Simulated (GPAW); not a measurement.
# SiC (Moissanite 3C) (F-43m) in GPAW: further runs, part 2 of 2

GPAW 26.7.0.

### 4 Single point, PBE

run.py reads:

```python
from ase.dft.bandgap import bandgap
from ase.io import read, write
from ase.units import GPa
from gpaw import GPAW, PW

atoms = read('SiC.xyz')

calc = GPAW(mode=PW(800),
            xc='PBE',
            kpts={'size': (10, 10, 10), 'gamma': True},
            occupations={'name': 'methfessel-paxton', 'order': 0, 'width': 0.028999999999999998},
            nbands=11,
            convergence={'density': 1e-05, 'energy': 1e-05},
            maxiter=150,
            txt='gpaw.txt')
atoms.calc = calc
energy = atoms.get_potential_energy()
forces = atoms.get_forces()
stress = atoms.get_stress()
calc.write('gs.gpw')
write('result.traj', atoms)
print(f'Energy: {energy:.6f} eV')
print('Forces (eV/A):')
print(forces.round(4))
print('Stress (GPa):', (stress / GPa).round(3))
print('Fermi level:', round(calc.get_fermi_level(), 4), 'eV')
print(f'Gap: {bandgap(calc)[0]:.4f} eV, direct: {bandgap(calc, direct=True)[0]:.4f} eV')
```

SiC.xyz reads:

```xyz
2
Lattice="0.0000000000 2.1790000000 2.1790000000 2.1790000000 0.0000000000 2.1790000000 2.1790000000 2.1790000000 0.0000000000" Properties=species:S:1:pos:R:3 pbc="T T T"
Si     0.0000000000      0.0000000000      0.0000000000
C      3.2685000000      3.2685000000      3.2685000000
```

Potentials or basis: GPAW PAW data sets (gpaw-data 1.2.1), pw.

Launch:

```console
$ OMP_NUM_THREADS=1 python run.py
```

gpaw.txt:

```text
__  _  _
 | _ |_)|_||  |
 |__||  | ||/\| - 26.7.0

Input parameters:
  mode=PW(ecut=800.0),
  convergence={'density': 1e-05, 'energy': 1e-05},
  kpts=MonkhorstPack(size=(10, 10, 10), gamma=True),
  maxiter=150,
  nbands=11,
  occupations=Occupations(name='methfessel-paxton', order=0, width=0.028999999999999998),
  xc=XC(name='PBE')

Diagonalizing LCAO Hamiltonian
Converting LCAO to pw mode

                 C

       Si

Atoms  # Å, Bohr magnetons
|   | symbol |        x |        y |        z |    initial magnetic moments |
|---|--------|----------|----------|----------|-----------------------------|
| 0 |     Si | 0.000000 | 0.000000 | 0.000000 | ( 0.0000,  0.0000,  0.0000) |
| 1 |      C | 3.268500 | 3.268500 | 3.268500 | ( 0.0000,  0.0000,  0.0000) |

Unit cell  # Å
| periodic |        x |        y |        z |  lengths |    angles |
|----------|----------|----------|----------|----------|-----------|
|      yes | 0.000000 | 2.179000 | 2.179000 | 3.081571 | 60.000000 |
|      yes | 2.179000 | 0.000000 | 2.179000 | 3.081571 | 60.000000 |
|      yes | 2.179000 | 2.179000 | 0.000000 | 3.081571 | 60.000000 |

Number of symmetries: 24
Symmetry operations  # r_c * U_cc + t_c -> r_c
|    | kind |            matrix            |
|----|------|------------------------------|
|  0 |  E   |  1, 0, 0,  0, 1, 0,  0, 0, 1 |
|  1 |  σ   |  1, 0, 0,  0, 0, 1,  0, 1, 0 |
|  2 |  σ   |  1, 0,-1,  0, 1,-1,  0, 0,-1 |
|  3 |  C3  |  1, 0,-1,  0, 0,-1,  0, 1,-1 |
|  4 |  C3  |  1,-1, 0,  0,-1, 1,  0,-1, 0 |
|  5 |  σ   |  1,-1, 0,  0,-1, 0,  0,-1, 1 |
|  6 |  σ   |  0, 1, 0,  1, 0, 0,  0, 0, 1 |
|  7 |  C3  |  0, 1, 0,  0, 0, 1,  1, 0, 0 |
|  8 |  C2  |  0, 1,-1,  1, 0,-1,  0, 0,-1 |
|  9 |  S4  |  0, 1,-1,  0, 0,-1,  1, 0,-1 |
| 10 |  C3  |  0, 0, 1,  1, 0, 0,  0, 1, 0 |
| 11 |  σ   |  0, 0, 1,  0, 1, 0,  1, 0, 0 |
| 12 |  S4  |  0, 0,-1,  1, 0,-1,  0, 1,-1 |
| 13 |  C3  |  0, 0,-1,  0, 1,-1,  1, 0,-1 |
| 14 |  S4  |  0,-1, 1,  1,-1, 0,  0,-1, 0 |
| 15 |  C2  |  0,-1, 1,  0,-1, 0,  1,-1, 0 |
| 16 |  C3  |  0,-1, 0,  1,-1, 0,  0,-1, 1 |
| 17 |  S4  |  0,-1, 0,  0,-1, 1,  1,-1, 0 |
| 18 |  S4  | -1, 1, 0, -1, 0, 1, -1, 0, 0 |
| 19 |  C3  | -1, 1, 0, -1, 0, 0, -1, 0, 1 |
| 20 |  C3  | -1, 0, 1, -1, 1, 0, -1, 0, 0 |
| 21 |  S4  | -1, 0, 1, -1, 0, 0, -1, 1, 0 |
| 22 |  σ   | -1, 0, 0, -1, 1, 0, -1, 0, 1 |
| 23 |  C2  | -1, 0, 0, -1, 0, 1, -1, 1, 0 |

BZ-sampling:
  Number of BZ points: 1000
  Number of IBZ points: 47

  Monkhorst-Pack size: [10, 10, 10]
  Monkhorst-Pack shift: [0.05, 0.05, 0.05]

K-points  # in reciprocal-cell coordinates
|     |                                coordinates |     weight |
|-----|--------------------------------------------|------------|
|   0 | (  0.00000000,   0.00000000,   0.00000000) | 0.00100000 |
|   1 | (  0.10000000,   0.10000000,   0.00000000) | 0.00600000 |
|   2 | (  0.10000000,   0.10000000,   0.10000000) | 0.00800000 |
|   3 | (  0.20000000,   0.10000000,   0.10000000) | 0.01200000 |
|   4 | (  0.20000000,   0.20000000,   0.00000000) | 0.00600000 |
|   5 | (  0.20000000,   0.20000000,   0.10000000) | 0.02400000 |
|   6 | (  0.20000000,   0.20000000,   0.20000000) | 0.00800000 |
|   7 | (  0.30000000,   0.20000000,   0.10000000) | 0.02400000 |
|   8 | (  0.30000000,   0.20000000,   0.20000000) | 0.02400000 |
|   9 | (  0.30000000,   0.30000000,   0.00000000) | 0.00600000 |
| ... |                                            |            |
|  46 | (  0.50000000,   0.50000000,   0.50000000) | 0.00400000 |

Plane wave coefficients: 1090
Cutoff: 800.0 eV

Spin-components: 1 (collinear spins)
Bands:           11
Projectors:      10
Spin-degeneracy: 2
Datatype:        complex128

Parallelization:
  kpt:    1
  domain: 1
  band:   1

Density:
  Valence electrons: 8.0
  Components: 1
  Grid points: [21 21 21]
  Charge: 0.0  # |e|

Potential:
  Grid points: [21 21 21]

species:
  Si:
    name:    Silicon
    Z:       14.0
    valence: 4
    core:    10
    charge:  0.0  # [|e|]
    compensation charges:
      type: gauss
      rc: 0.33  # [Å]
      lmax: 2
    cutoffs:
      filter: 1.86  # [Å]
      core: 2.06  # [Å]
    projectors
    | kind |    occ | energy [eV] | rcut [Å] |
    |------|--------|-------------|----------|
    |   3s |  2.000 |     -10.812 |    1.058 |
    |   3p |  2.000 |      -4.081 |    1.058 |
    |    s |        |      16.399 |    1.058 |
    |    p |        |      23.130 |    1.058 |
    |    d |        |       0.000 |    1.058 |

    Using partial waves for Si as LCAO basis

  C:
    name:    Carbon
    Z:       6.0
    valence: 4
    core:    2
    charge:  0.0  # [|e|]
    compensation charges:
      type: gauss
      rc: 0.20  # [Å]
      lmax: 2
    cutoffs:
      filter: 1.14  # [Å]
      core: 1.14  # [Å]
    projectors
    | kind |    occ | energy [eV] | rcut [Å] |
    |------|--------|-------------|----------|
    |   2s |  2.000 |     -13.751 |    0.635 |
    |   2p |  2.000 |      -5.284 |    0.635 |
    |    s |        |      13.461 |    0.635 |
    |    p |        |      21.927 |    0.635 |
    |    d |        |       0.000 |    0.635 |

    Using partial waves for C as LCAO basis

Reference energy: -8913.972366  # eV

eigensolver:
  PPCG
  Converge bands: occupied
  niter=2

density mixing:
  MSR1-Mixer
  Pratt-step length: 0.05
  Maximum mixing coefficient: 0.75
  Old densities: 10
  SVD Regularization: 0.005
  Good broyden scale: 1.0
  Trust region scale: 1.0
  Backstep threshold: 4.0
  History deletion threshold: 6.0
  Fourier metric: weight=20.0, sigma=0.015

occupation numbers:
  Methfessel-Paxton:
    width: 0.0290  # eV
    order: 0

poisson solver:
  ecut: 6400.0  # eV

xc functional:
  name: PBE with 2 nearest neighbor stencil

convergence criteria:
[... 6 lines left out ...]
|iter     | |      energy | eigst |  dens |
|---------|-|-------------|-------|-------|
|iter:   1| |  -16.600380 | -0.14 |       |
|iter:   2| |  -16.224166 | -2.40 | -0.56 |
|iter:   3| |  -14.971365 | -0.86 | -0.61 |
|iter:   4| |  -14.976867 | -2.91 | -1.32 |
|iter:   5| |  -14.980123 | -3.44 | -1.68 |
|iter:   6| |  -14.980190 | -5.39 | -2.69 |
|iter:   7| |  -14.980196c| -6.57 | -3.26 |
|iter:   8| |  -14.980196c| -8.21c| -4.13 |
|iter:   9| |  -14.980196c| -8.47c| -5.07c|

Converged in 9 steps
Energy contributions relative to reference atoms: (reference = -8913.972366)

Energy contributions:
  Kinetic:          16.218554
  Coulomb:         -13.664417
  Zero:             -0.014558
  External:          0.000000
  Xc:              -17.519776
  Entropy:          -0.000000
  Spinorbit:         0.000000
  ----------------------------
  Free energy:     -14.980196
  Extrapolated:    -14.980196

dipole moment: (-8.058132, -8.058132, -8.058132)  # |e|*Ang

Fermi level: 9.418
Eigenvalues  # (at kpt = [0.000, 0.000, 0.000])
| band index |      eig [eV] | occ [0-2] |
|------------|---------------|-----------|
|          0 |        -7.165 |     2.000 |
|          1 |         8.249 |     2.000 |
|          2 |         8.249 |     2.000 |
|          3 |         8.249 |     2.000 |
|          4 |        14.507 |     0.000 |
|          5 |        15.550 |     0.000 |
|          6 |        15.550 |     0.000 |
|          7 |        15.550 |     0.000 |
|          8 |        22.761 |     0.000 |
|          9 |        22.762 |     0.000 |
|         10 |        24.741 |     0.000 |

Gap: 1.349 eV
Transition (v -> c):
  (s=0, k=0, n=3, [0.00, 0.00, 0.00]) -> (s=0, k=41, n=4, [0.50, 0.50, 0.00])
Direct/indirect transitions are different
Direct gap: 4.542 eV
Transition at: (s=0, k=41, n=3, [0.50, 0.50, 0.00])

Forces  # eV/Ang
|        x |        y |       z |
|----------|----------|---------|
|  0.00000 | -0.00000 | 0.00000 |  # Si   0
| -0.00000 |  0.00000 | 0.00000 |  # C    1

Stress tensor  # eV/Ang^3
|         x |         y |         z |
|-----------|-----------|-----------|
| -0.028154 |  0.000000 |  0.000000 |
|  0.000000 | -0.028154 |  0.000000 |
|  0.000000 |  0.000000 | -0.028154 |

# Writing to gs.gpw (mode='')
```

Results:

```
Free energy            : -14.9802 eV
Pressure               : 4.5 GPa
Band gap on the k mesh : 1.35 eV, indirect (least direct gap 4.54 eV)
```

### 5 Single point, PBE

Edit run.py of step 4 so:

```diff
@@ -5,3 +5,3 @@
 
-atoms = read('SiC.xyz')
+atoms = read('POSCAR')
 
@@ -10,3 +10,3 @@
             kpts={'size': (10, 10, 10), 'gamma': True},
-            occupations={'name': 'methfessel-paxton', 'order': 0, 'width': 0.028999999999999998},
+            occupations={'name': 'methfessel-paxton', 'order': 0, 'width': 0.03},
             nbands=11,
```

POSCAR reads:

```
SiC
1.0
    0.0000000000      2.1790000000      2.1790000000
    2.1790000000      0.0000000000      2.1790000000
    2.1790000000      2.1790000000      0.0000000000
Si C
1 1
Direct
    0.0000000000      0.0000000000      0.0000000000
    0.7500000000      0.7500000000      0.7500000000
```

Potentials or basis: GPAW PAW data sets (gpaw-data 1.2.1), pw.

Launch:

```console
$ OMP_NUM_THREADS=1 python run.py
```

gpaw.txt:

```text
__  _  _
 | _ |_)|_||  |
 |__||  | ||/\| - 26.7.0

Input parameters:
  mode=PW(ecut=800.0),
  convergence={'density': 1e-05, 'energy': 1e-05},
  kpts=MonkhorstPack(size=(10, 10, 10), gamma=True),
  maxiter=150,
  nbands=11,
  occupations=Occupations(name='methfessel-paxton', order=0, width=0.03),
  xc=XC(name='PBE')

Diagonalizing LCAO Hamiltonian
Converting LCAO to pw mode

                 C

       Si

Atoms  # Å, Bohr magnetons
|   | symbol |        x |        y |        z |    initial magnetic moments |
|---|--------|----------|----------|----------|-----------------------------|
| 0 |     Si | 0.000000 | 0.000000 | 0.000000 | ( 0.0000,  0.0000,  0.0000) |
| 1 |      C | 3.268500 | 3.268500 | 3.268500 | ( 0.0000,  0.0000,  0.0000) |

Unit cell  # Å
| periodic |        x |        y |        z |  lengths |    angles |
|----------|----------|----------|----------|----------|-----------|
|      yes | 0.000000 | 2.179000 | 2.179000 | 3.081571 | 60.000000 |
|      yes | 2.179000 | 0.000000 | 2.179000 | 3.081571 | 60.000000 |
|      yes | 2.179000 | 2.179000 | 0.000000 | 3.081571 | 60.000000 |

Number of symmetries: 24
Symmetry operations  # r_c * U_cc + t_c -> r_c
|    | kind |            matrix            |
|----|------|------------------------------|
|  0 |  E   |  1, 0, 0,  0, 1, 0,  0, 0, 1 |
|  1 |  σ   |  1, 0, 0,  0, 0, 1,  0, 1, 0 |
|  2 |  σ   |  1, 0,-1,  0, 1,-1,  0, 0,-1 |
|  3 |  C3  |  1, 0,-1,  0, 0,-1,  0, 1,-1 |
|  4 |  C3  |  1,-1, 0,  0,-1, 1,  0,-1, 0 |
|  5 |  σ   |  1,-1, 0,  0,-1, 0,  0,-1, 1 |
|  6 |  σ   |  0, 1, 0,  1, 0, 0,  0, 0, 1 |
|  7 |  C3  |  0, 1, 0,  0, 0, 1,  1, 0, 0 |
[... 150 lines left out ...]
|---------|-|-------------|-------|-------|
|iter:   1| |  -16.600380 | -0.14 |       |
|iter:   2| |  -16.224166 | -2.40 | -0.56 |
|iter:   3| |  -14.971365 | -0.86 | -0.61 |
|iter:   4| |  -14.976867 | -2.91 | -1.32 |
|iter:   5| |  -14.980123 | -3.44 | -1.68 |
|iter:   6| |  -14.980190 | -5.39 | -2.69 |
|iter:   7| |  -14.980196c| -6.57 | -3.26 |
|iter:   8| |  -14.980196c| -8.21c| -4.13 |
|iter:   9| |  -14.980196c| -8.47c| -5.07c|

Converged in 9 steps
Energy contributions relative to reference atoms: (reference = -8913.972366)

Energy contributions:
  Kinetic:          16.218554
  Coulomb:         -13.664417
  Zero:             -0.014558
  External:          0.000000
  Xc:              -17.519776
  Entropy:          -0.000000
  Spinorbit:         0.000000
  ----------------------------
  Free energy:     -14.980196
  Extrapolated:    -14.980196

dipole moment: (-8.058132, -8.058132, -8.058132)  # |e|*Ang

Fermi level: 9.417
Eigenvalues  # (at kpt = [0.000, 0.000, 0.000])
| band index |      eig [eV] | occ [0-2] |
|------------|---------------|-----------|
|          0 |        -7.165 |     2.000 |
|          1 |         8.249 |     2.000 |
|          2 |         8.249 |     2.000 |
|          3 |         8.249 |     2.000 |
|          4 |        14.507 |     0.000 |
|          5 |        15.550 |     0.000 |
|          6 |        15.550 |     0.000 |
|          7 |        15.550 |     0.000 |
|          8 |        22.761 |     0.000 |
|          9 |        22.762 |     0.000 |
|         10 |        24.741 |     0.000 |

Gap: 1.349 eV
Transition (v -> c):
  (s=0, k=0, n=3, [0.00, 0.00, 0.00]) -> (s=0, k=41, n=4, [0.50, 0.50, 0.00])
Direct/indirect transitions are different
Direct gap: 4.542 eV
Transition at: (s=0, k=41, n=3, [0.50, 0.50, 0.00])

Forces  # eV/Ang
|        x |       y |       z |
|----------|---------|---------|
|  0.00000 | 0.00000 | 0.00000 |  # Si   0
| -0.00000 | 0.00000 | 0.00000 |  # C    1

Stress tensor  # eV/Ang^3
|         x |         y |         z |
|-----------|-----------|-----------|
| -0.028154 | -0.000000 | -0.000000 |
| -0.000000 | -0.028154 |  0.000000 |
| -0.000000 |  0.000000 | -0.028154 |

# Writing to gs.gpw (mode='')
```

Results:

```
Free energy            : -14.9802 eV
Pressure               : 4.5 GPa
Band gap on the k mesh : 1.35 eV, indirect (least direct gap 4.54 eV)
```

Levels at points of the mesh, in eV from the valence-band top:
```
           k point  band 1  band 2  band 3  band 4  band 5  band 6  band 7
(0.00, 0.00, 0.00)  -15.41    0.00    0.00    0.00    6.26    7.30    7.30
(0.50, 0.50, 0.00)  -10.40   -7.80   -3.19   -3.19    1.35    4.31   14.03
(0.50, 0.50, 0.50)  -11.85   -8.55   -1.05   -1.05    5.43    7.22    7.22
```

### 6 Overview

```csv
task,level,potentials or basis,cell,smearing,eigensolver,optimizer,fmax,max steps,target pressure,gap on the mesh (eV),pressure (GPa)
relaxation of cell and atoms,BLYP+D3(BJ),"PAW data sets generated in the run's folder for this functional, pw",relaxed to -1 GPa,fermi-dirac 0.05 eV,davidson,LBFGS,0.02 eV/Å,100,-1 GPa,1.70,-1.2
relaxation of cell and atoms,BLYP+D4,"PAW data sets generated in the run's folder for this functional, pw",relaxed,fermi-dirac 0.05 eV,davidson,BFGS,0.02 eV/Å,40,-,1.70,0.0
single point,PBE,"GPAW PAW data sets (gpaw-data 1.2.1), pw",as given,gaussian 0.029 eV,-,-,-,-,-,1.35,4.5
single point,PBE,"GPAW PAW data sets (gpaw-data 1.2.1), pw",as given,gaussian 0.03 eV,-,-,-,-,-,1.35,4.5
```

Alike in all rows: no spin polarisation; k mesh 10 × 10 × 10; cutoff (eV) 800.

Caveats: the relaxation stopped at its first step, so nothing moved (some runs); the real-space grid changes only in steps as the cell moves (some runs).

Total energies depend on the potentials used, so only differences within one code and one set of settings carry meaning.

### 7 How close it comes

Step 4. Measured gap of SiC: 2.4 eV (indirect; quoted in “Insight into the structural, elastic and electronic properties of a new orthorhombic 6O-SiC polytype”, 2020, pmc:7200658). This calculation gives 1.35 eV (-1.05 eV). The value is that of PBE on a finite k mesh, which can miss the band edges, without temperature or zero-point motion. Semilocal functionals fall short of measured gaps as a rule.

Step 5. A measured gap of SiC is 2.4 eV (indirect; quoted in “Insight into the structural, elastic and electronic properties of a new orthorhombic 6O-SiC polytype”, 2020, pmc:7200658); the calculated 1.35 eV misses it by -1.05 eV. The value is that of PBE on a finite k mesh, which can miss the band edges, without temperature or zero-point motion. Semilocal functionals fall short of measured gaps as a rule.
